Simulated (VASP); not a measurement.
**Cs2InAgCl6 in VASP: the effect of Hubbard term**

Cs2InAgCl6:

```
Cs In Ag Cl
1.0
     0.00000    5.23450    5.23450
     5.23450    0.00000    5.23450
     5.23450    5.23450    0.00000
Cs In Ag Cl
2 1 1 6
Cartesian
  7.8517 7.8517 7.8517
  2.6172 2.6172 2.6172
  0.0000 0.0000 0.0000
  5.2345 5.2345 5.2345
  5.2345 5.2345 7.9586
  5.2345 5.2345 2.5104
  5.2345 7.9586 5.2345
  7.9586 5.2345 5.2345
  5.2345 2.5104 5.2345
  2.5104 5.2345 5.2345
```

Alike in all runs:

```yaml
Program: VASP 6.6.1
Task: single point
Functional: PBEsol
Potentials_or_basis: VASP PAW PBE potentials, release 64 (Cs_sv, In_d, Ag, Cl)
Cutoff: 520 eV
k_mesh: 4 × 4 × 4
Occupations: fermi-dirac, width 0.05 eV
Spin: no spin polarisation
Further_INCAR_settings: ALGO = Normal; EDIFF = 1e-06
```

```tsv
Hubbard term	gap on the mesh (eV)	largest force (eV/Å)
none	1.04	0.33
Ag d U = 2 eV	1.34	0.30
Ag d U = 3 eV	?	?
Ag d U = 4 eV	1.59	0.28
Ag d U = 5 eV	1.71	0.28
Ag d U = 6 eV	1.81	0.28
Ag d U = 8 eV	1.99	0.28
```

Q: What does the run with Hubbard term Ag d U = 3 eV give?

A: gap on the mesh 1.47 eV; largest force 0.29 eV/Å.

Worked out: A parabola through the other rows of the gap on the mesh, of slope 0.128 eV per eV there, gives 1.47 eV, against the run's 1.47. A parabola through the other rows of the largest force, of slope -0.00874 eV/Å per eV there, gives 0.29 eV/Å, against the run's 0.29.

Caveats: the PAW data sets were made with another functional, which shifts forces and pressure a little; spin-orbit coupling is left out, which moves the levels of the heavy elements.

Wall times with 10 atoms in the input: PBEsol single point, 3.5 min; PBEsol+U single point (6 runs), 3.4 to 4.7 min each. They ran on one MPI rank of Intel Xeon Platinum 8488C (Sapphire Rapids). Launch command: `mpirun -np 1 vasp_std > vasp.out`. The times give a sense of scale, and aren't a controlled comparison. The hosts were shared with other jobs, which can slow a run.
